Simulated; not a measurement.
## InSe: the effect of functional

The system is InSe.

```xyz
4
Lattice="5.7476 -2.0269 0.0000 5.7476 2.0269 0.0000 -1.6999 0.0000 4.7069" Properties=species:S:1:pos:R:3 pbc="T T T"
In   10.1305    0.0000    0.2205
In   -0.3352    0.0000    4.4864
Se    6.4604    0.0000    3.1487
Se    3.3350    0.0000    1.5582
```

The cell comes from a database or a generator and needn't be the stable form of this composition.

The cell isn't the ideal one: volume scaled by 0.96.

Alike in all runs:

* Program: an electronic-structure code
* Task: single point
* Potentials or basis: all-electron LAPW, scalar-relativistic
* Cutoff: 249 eV (chosen from the basis error)
* Basis error allowed: 0.002 eV/atom
* k mesh: 7 × 7 × 6
* Occupations: fermi-dirac, width 0.05 eV
* Spin: no spin polarisation

**Question.** One run gave: gap on the mesh 1.59 eV; pressure 2.3 GPa; largest force 0.34 eV/Å. Which functional did it use?
A. r2SCAN
B. LDA
C. PBEsol

**Answer.** A.

```csv
functional,gap on the mesh (eV),pressure (GPa),largest force (eV/Å)
LDA,1.07,-0.8,0.23
PBEsol,1.15,1.0,0.40
r2SCAN,1.59,2.3,0.34
```

Caveats: spin-orbit coupling is left out, which moves the levels of the heavy elements; an odd mesh through Γ misses points on the zone boundary, where band edges often lie.

Wall times with 4 atoms in the input: LDA single point, 63 s; PBEsol single point, 65 s; r2SCAN single point, 71 s. They ran on 2 threads of Arm Neoverse V1. The times give a sense of scale, and aren't a controlled comparison. The hosts were shared, and the program was a development build.
